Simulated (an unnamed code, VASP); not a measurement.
# TlBr: VASP beside the unnamed code

```
Tl Br
1.0
     0.00000   -3.21205   -3.21205
     0.00000    3.21205   -3.21205
     6.42410    0.00000    0.00000
Tl Br
2 2
Direct
  0.50000 0.50000 0.50000
  0.00000 0.00000 0.00000
  0.50000 0.50000 0.00000
  0.00000 0.00000 0.50000
```

Alike in both runs: task single point; functional LDA; k mesh 6 × 6 × 4; occupations gaussian, width 0.05 eV; no spin polarisation.

```csv
,VASP,unnamed code
version,VASP 6.6.1,unnamed code
potentials or method,"VASP PAW LDA potentials, release 64 (Tl_d, Br)","scalar-relativistic, plane waves, PAW"
plane-wave cutoff (eV),520,420
valence electrons in the cell,40,40
```

VASP gave:

* gap on the k mesh at the Fermi level (eV): 1.47
* least direct gap on the mesh (eV): 1.47
* pressure (GPa): 0.0

Question: Estimate the unnamed code's values.

Answer: gap on the k mesh at the Fermi level (eV): 1.49; least direct gap on the mesh (eV): 1.49; pressure (GPa): 0.0.

Caveats: spin-orbit coupling is left out, which as a rule narrows the gap of such compounds by several tenths of an eV; the run breaks the cell's symmetry a little (VASP). A k mesh can miss the band edges.

Run times:

- unnamed code: 5.1 s of wall time on 1 thread of an Arm Neoverse V1, started by `dft run input.yaml --threads 1 --pin off --max-ram 2048MiB --backend cpu --events-out ev --progress --plain --runs-dir out`.

Each run was timed once on a host shared with other jobs, which can slow it. A run may also have computed things that aren't shown. The unnamed code was a development build. These times show the scale of the cost.
